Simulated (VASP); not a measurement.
ZrO2: single point with PBE

The system is ZrO2.

```xyz
12
Lattice="5.1487 0.0000 0.0000 0.0000 5.2023 0.0000 -0.8478 0.0000 5.2552" Properties=species:S:1:pos:R:3 pbc="T T T"
Zr    0.8210    2.3946    3.7259
Zr    3.0560    4.9958    4.1568
Zr    3.4799    2.8077    1.5293
Zr    1.2449    0.2065    1.0983
O    -0.3601    0.8766    4.4474
O     4.2372    3.4777    3.4353
O     4.6611    4.3257    0.8077
O     0.0637    1.7246    1.8199
O     1.4816    3.8710    5.1459
O     2.3954    1.2699    2.7369
O     2.8193    1.3313    0.1093
O     1.9055    3.9324    2.5183
```

```json
{"Program": "VASP 6.6.1", "Task": "single point", "Functional": "PBE", "Potentials or basis": "VASP PAW PBE potentials, release 64 (Zr_sv, O)", "Cutoff": "900 eV", "k mesh": "7 × 7 × 6", "Occupations": "gaussian, width 0.05 eV", "Spin": "no spin polarisation"}
```

```
Pressure               : 5.4 GPa
Largest force          : 0.139 eV/Å
Band gap on the k mesh : 3.68 eV, indirect (least direct gap 3.72 eV)
```

Forces on the atoms (eV/Å):
```
Zr   0.015 -0.101  0.094
Zr  -0.015 -0.101 -0.094
Zr  -0.015  0.101 -0.094
Zr   0.015  0.101  0.094
O   -0.049  0.011 -0.078
O    0.049  0.011  0.078
O    0.049 -0.011  0.078
O   -0.049 -0.011 -0.078
O   -0.036 -0.112 -0.027
O    0.036 -0.112  0.027
O    0.036  0.112  0.027
O   -0.036  0.112 -0.027
```

Stress tensor (GPa, compression positive):
```
 5.29  0.00 -0.31
 0.00  5.75  0.00
-0.31  0.00  5.15
```

Levels at points of the mesh, in eV from the valence-band top:
| k point | band 44 | band 45 | band 46 | band 47 | band 48 | band 49 | band 50 | band 51 | band 52 | band 53 |
| --- | --- | --- | --- | --- | --- | --- | --- | --- | --- | --- |
| (0.00, 0.00, 0.00) | -0.82 | -0.60 | -0.50 | -0.22 | 0.00 | 4.03 | 4.38 | 4.65 | 4.93 | 5.01 |
| (0.00, 0.00, 0.50) | -1.03 | -0.75 | -0.75 | -0.46 | -0.46 | 4.26 | 4.26 | 4.54 | 4.54 | 5.46 |

Wall time 26 min on 1 thread of Intel(R) Xeon(R) Platinum 8488C (Sapphire Rapids) (shared host), peak memory 1.2 GiB.

The gap isn't set beside the measured one, since this odd mesh misses points on the zone boundary.

Caveat: an odd mesh through Γ misses points on the zone boundary, where band edges often lie.
